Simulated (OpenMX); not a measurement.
# GeSe (Fm-3m) in OpenMX: reference runs

Reference runs on GeSe: the cell as given and a disturbed copy.

All numbers are computed with OpenMX 3.8.5; they aren't measurements. Logs are shortened: lines on timing, memory, paths and dates and some standing lists are left out, and cuts for length are marked.

### 1 The structure

Symmetry: Fm-3m, No. 225, cubic system. Conventional cell: a = 5.617 Å, b = 5.617 Å, c = 5.617 Å, α = 90.00°, β = 90.00°, γ = 90.00°. Se (site symmetry m-3m) is surrounded by 6 Ge at 2.81 Å. Around Ge (site symmetry m-3m) lie 6 Se at 2.81 Å.

Measurements of this composition are mostly on another form, of space group No. 62.

### 2 Single point, PBE

File GeSe.dat:

```
System.CurrrentDirectory             ./
System.Name                          GeSe
DATA.PATH                            ./DFT_DATA13
level.of.stdout                      1
level.of.fileout                     0
Species.Number                       2
<Definition.of.Atomic.Species
  Se  Se7.0-s3p2d2           Se_PBE13
  Ge  Ge7.0-s3p2d2           Ge_PBE13
Definition.of.Atomic.Species>

Atoms.Number                         2
Atoms.SpeciesAndCoordinates.Unit     FRAC
<Atoms.SpeciesAndCoordinates
    1  Se    0.5000000000    0.5000000000    0.5000000000   3.000  3.000
    2  Ge    0.0000000000    0.0000000000    0.0000000000   2.000  2.000
Atoms.SpeciesAndCoordinates>

Atoms.UnitVectors.Unit               Ang
<Atoms.UnitVectors
     0.0000000000    2.8084536552    2.8084536552
     2.8084536552    0.0000000000    2.8084536552
     2.8084536552    2.8084536552    0.0000000000
Atoms.UnitVectors>

scf.XcType                           GGA-PBE
scf.SpinPolarization                 off
scf.ElectronicTemperature            580.226
scf.energycutoff                     260.0
scf.maxIter                          100
scf.EigenvalueSolver                 band
scf.Kgrid                            9 9 9
scf.Mixing.Type                      rmm-diisk
scf.Init.Mixing.Weight               0.05
scf.Min.Mixing.Weight                0.001
scf.Max.Mixing.Weight                0.3
scf.Mixing.History                   25
scf.Mixing.StartPulay                8
scf.criterion                        1.0e-8
scf.stress.tensor                    on
MD.Type                              nomd
```

Potentials or basis: OpenMX 2013 PBE set, Se7.0-s3p2d2, Ge7.0-s3p2d2, grid cutoff 260 Ry.

On the command line:

```sh
$ openmx GeSe.dat -nt 1 > GeSe.std
```

GeSe.out:

```text
Required cutoff energy (Ryd) for 3D-grids = 260.0000
      Used cutoff energy (Ryd) for 3D-grids = 269.1093, 269.1093, 269.1093
  Num. of grids of a-, b-, and c-axes = 32, 32, 32

  Num.Grid1.    32
  Num.Grid2.    32
  Num.Grid3.    32

  Cell_Volume =    298.970465578263 (Bohr^3)
  GridVol     =      0.009123854540 (Bohr^3)
  Cell vectors (bohr) of the grid cell (gtv)
    gtv_a =  0.000000000000,  0.165850245623,  0.165850245623
    gtv_b =  0.165850245623,  0.000000000000,  0.165850245623
    gtv_c =  0.165850245623,  0.165850245623,  0.000000000000
    |gtv_a| =  0.234547666684
    |gtv_b| =  0.234547666684
    |gtv_c| =  0.234547666684

***********************************************************

***********************************************************
                  SCF history at MD= 1
***********************************************************

   SCF=   1  NormRD=  1.000000000000  Uele= -3.906982812774
   SCF=   2  NormRD=  0.278809459172  Uele= -3.899563601888
   SCF=   3  NormRD=  0.250132695407  Uele= -3.893309225537
   SCF=   4  NormRD=  0.126631400356  Uele= -3.865894397200
   SCF=   5  NormRD=  0.075312380973  Uele= -3.856103553969
   SCF=   6  NormRD=  0.051234363153  Uele= -3.853691222699
   SCF=   7  NormRD=  0.035977816402  Uele= -3.853280295032
   SCF=   8  NormRD=  0.025409401283  Uele= -3.853308748737
   SCF=   9  NormRD=  0.002071512950  Uele= -3.853695187488
   SCF=  10  NormRD=  0.000387710314  Uele= -3.853028406934
   SCF=  11  NormRD=  0.000021564188  Uele= -3.852952815225
   SCF=  12  NormRD=  0.000001458463  Uele= -3.852954328205
   SCF=  13  NormRD=  0.000000100417  Uele= -3.852953666006
   SCF=  14  NormRD=  0.000000026380  Uele= -3.852953699880
   SCF=  15  NormRD=  0.000000007422  Uele= -3.852953708221

***********************************************************
        Total energy (Hartree) at MD = 1
***********************************************************

  Uele.         -3.852953708221

  Ukin.          4.485455501833
  UH0.        -211.256725608883
  UH1.           0.003673034405
  Una.          -6.636436005399
  Unl.           2.702675839485
  Uxc0.         -2.638364918058
  Uxc1.         -2.638364918058
  Ucore.       200.823212468240
  Uhub.          0.000000000000
  Ucs.           0.000000000000
  Uzs.           0.000000000000
  Uzo.           0.000000000000
  Uef.           0.000000000000
  UvdW           0.000000000000
[... 92 lines left out ...]
      1   Se      3.191593120  3.191593120   6.383186240   0.000000000
      2   Ge      1.808406880  1.808406880   3.616813760   0.000000000

 Sum of MulP: up   =     5.00000 down          =     5.00000
              total=    10.00000 ideal(neutral)=    10.00000

  Decomposed Mulliken populations

    1   Se          Up spin      Down spin     Sum           Diff
            multiple
  s           0    0.965710663  0.965710663   1.931421327   0.000000000
   sum over m      0.965710663  0.965710663   1.931421327   0.000000000
  s           1    0.011278835  0.011278835   0.022557670   0.000000000
   sum over m      0.011278835  0.011278835   0.022557670   0.000000000
  s           2    0.001062395  0.001062395   0.002124789   0.000000000
   sum over m      0.001062395  0.001062395   0.002124789   0.000000000
   sum over m+mul  0.978051893  0.978051893   1.956103786   0.000000000
  px          0    0.703222416  0.703222416   1.406444833   0.000000000
  py          0    0.703222473  0.703222473   1.406444947   0.000000000
  pz          0    0.703222477  0.703222477   1.406444954   0.000000000
   sum over m      2.109667367  2.109667367   4.219334734   0.000000000
  px          1    0.002946198  0.002946198   0.005892396   0.000000000
  py          1    0.002946216  0.002946216   0.005892432   0.000000000
  pz          1    0.002946235  0.002946235   0.005892469   0.000000000
   sum over m      0.008838649  0.008838649   0.017677297   0.000000000
   sum over m+mul  2.118506015  2.118506015   4.237012031   0.000000000
  d3z^2-r^2   0    0.037525217  0.037525217   0.075050434   0.000000000
  dx^2-y^2    0    0.037525247  0.037525247   0.075050494   0.000000000
  dxy         0    0.012651177  0.012651177   0.025302355   0.000000000
  dxz         0    0.012651177  0.012651177   0.025302355   0.000000000
  dyz         0    0.012651201  0.012651201   0.025302402   0.000000000
   sum over m      0.113004020  0.113004020   0.226008039   0.000000000
  d3z^2-r^2   1   -0.010984937 -0.010984937  -0.021969875   0.000000000
  dx^2-y^2    1   -0.010985076 -0.010985076  -0.021970151   0.000000000
  dxy         1    0.001333730  0.001333730   0.002667461   0.000000000
  dxz         1    0.001333735  0.001333735   0.002667470   0.000000000
  dyz         1    0.001333740  0.001333740   0.002667480   0.000000000
   sum over m     -0.017968808 -0.017968808  -0.035937615   0.000000000
   sum over m+mul  0.095035212  0.095035212   0.190070424   0.000000000

    2   Ge          Up spin      Down spin     Sum           Diff
            multiple
  s           0    0.909249185  0.909249185   1.818498370   0.000000000
   sum over m      0.909249185  0.909249185   1.818498370   0.000000000
  s           1    0.039361622  0.039361622   0.078723243   0.000000000
   sum over m      0.039361622  0.039361622   0.078723243   0.000000000
  s           2   -0.002615682 -0.002615682  -0.005231363   0.000000000
   sum over m     -0.002615682 -0.002615682  -0.005231363   0.000000000
   sum over m+mul  0.945995125  0.945995125   1.891990250   0.000000000
  px          0    0.255461844  0.255461844   0.510923688   0.000000000
  py          0    0.255461744  0.255461744   0.510923489   0.000000000
  pz          0    0.255461712  0.255461712   0.510923424   0.000000000
   sum over m      0.766385300  0.766385300   1.532770600   0.000000000
  px          1   -0.014612975 -0.014612975  -0.029225951   0.000000000
  py          1   -0.014612919 -0.014612919  -0.029225838   0.000000000
  pz          1   -0.014612927 -0.014612927  -0.029225854   0.000000000
   sum over m     -0.043838822 -0.043838822  -0.087677643   0.000000000
   sum over m+mul  0.722546479  0.722546479   1.445092957   0.000000000
  d3z^2-r^2   0    0.058698092  0.058698092   0.117396183   0.000000000
  dx^2-y^2    0    0.058698216  0.058698216   0.117396433   0.000000000
  dxy         0    0.016592817  0.016592817   0.033185635   0.000000000
  dxz         0    0.016592813  0.016592813   0.033185625   0.000000000
  dyz         0    0.016592816  0.016592816   0.033185632   0.000000000
   sum over m      0.167174754  0.167174754   0.334349508   0.000000000
  d3z^2-r^2   1   -0.003600377 -0.003600377  -0.007200755   0.000000000
  dx^2-y^2    1   -0.003600452 -0.003600452  -0.007200905   0.000000000
  dxy         1   -0.006702878 -0.006702878  -0.013405757   0.000000000
  dxz         1   -0.006702880 -0.006702880  -0.013405760   0.000000000
  dyz         1   -0.006702889 -0.006702889  -0.013405779   0.000000000
   sum over m     -0.027309478 -0.027309478  -0.054618956   0.000000000
   sum over m+mul  0.139865276  0.139865276   0.279730552   0.000000000

***********************************************************
       xyz-coordinates (Ang) and forces (Hartree/Bohr)
***********************************************************

<coordinates.forces
  2
    1    Se     2.80845   2.80845   2.80845  -0.000000000037 -0.000000000000 -0.000000000000
    2    Ge     0.00000   0.00000   0.00000   0.000000000038  0.000000000000  0.000000000000
coordinates.forces>

***********************************************************
       Fractional coordinates of the final structure
***********************************************************

     1     Se     0.50000000000000   0.50000000000000   0.50000000000000
     2     Ge     0.00000000000000   0.00000000000000   0.00000000000000
```

GeSe.std:

```text
*******************************************************
 Welcome to OpenMX   Ver. 3.8.5
 Copyright (C), 2002-2014, T. Ozaki
 OpenMX comes with ABSOLUTELY NO WARRANTY.
 This is free software, and you are welcome to
 redistribute it under the constitution of the GNU-GPL.
*******************************************************
[... 216 lines left out ...]
  Uzs   =       0.000000000000
  Uzo   =       0.000000000000
  Uef   =       0.000000000000
  UvdW  =       0.000000000000
  Utot  =     -15.154874606435

*******************************************************
             MD or geometry opt. at MD = 1
*******************************************************

outputting data on grids to files...

The calculation was normally finished.
```

It took 59 s on 1 thread of Arm Neoverse V1, shared host; peak memory 0.39 GiB.

Results:

- Free energy: -412.3852 eV
- Pressure: 2.2 GPa
- Mulliken charges: Se -0.38; Ge +0.38 e

Caveat: Mulliken charges move with the basis; this odd mesh misses L, where the gap lies, so gap, dielectric constants and Born charges aren't listed; the basis of atomic orbitals isn't converged, which shifts pressures, moduli and gaps.

### 3 Single point, PBE (atoms moved at random, drawn with an rms of 0.05 Å)

GeSe.dat: that of step 2 with these lines changed.

```diff
@@ -14,4 +14,4 @@
 <Atoms.SpeciesAndCoordinates
-    1  Se    0.5000000000    0.5000000000    0.5000000000   3.000  3.000
-    2  Ge    0.0000000000    0.0000000000    0.0000000000   2.000  2.000
+    1  Se    0.5097740000    0.4811910000    0.5041580000   3.000  3.000
+    2  Ge   -0.0205410000    0.0114870000   -0.0035740000   2.000  2.000
 Atoms.SpeciesAndCoordinates>
```

Potentials or basis: OpenMX 2013 PBE set, Se7.0-s3p2d2, Ge7.0-s3p2d2, grid cutoff 260 Ry.

On the command line:

```sh
$ openmx GeSe.dat -nt 1 > GeSe.std
```

It took 62 s on 1 thread of Arm Neoverse V1, shared host; peak memory 0.45 GiB.

Results (log left out):

```
Free energy            : -412.3890 eV
Pressure               : 2.5 GPa
Largest force          : 0.030 eV/Å
Band gap on the k mesh : 0.68 eV, direct
Mulliken charges       : Se -0.38; Ge +0.38 e
```

Forces in eV/Å, atoms in the order of the input:
```
Se  -0.017  0.025  0.001
Ge   0.018 -0.024 -0.001
```

Levels at points of the mesh, in eV from the valence-band top:
| k point | band 1 | band 2 | band 3 | band 4 | band 5 | band 6 | band 7 | band 8 | band 9 | band 10 |
| --- | --- | --- | --- | --- | --- | --- | --- | --- | --- | --- |
| (0.00, 0.00, 0.00) | -14.76 | -5.30 | -2.17 | -2.10 | -2.10 | 4.15 | 4.17 | 4.35 | 6.33 | 6.50 |

Caveat: Mulliken charges move with the basis; an odd mesh through Γ misses points on the zone boundary, where band edges often lie; the basis of atomic orbitals isn't converged, which shifts pressures, moduli and gaps.
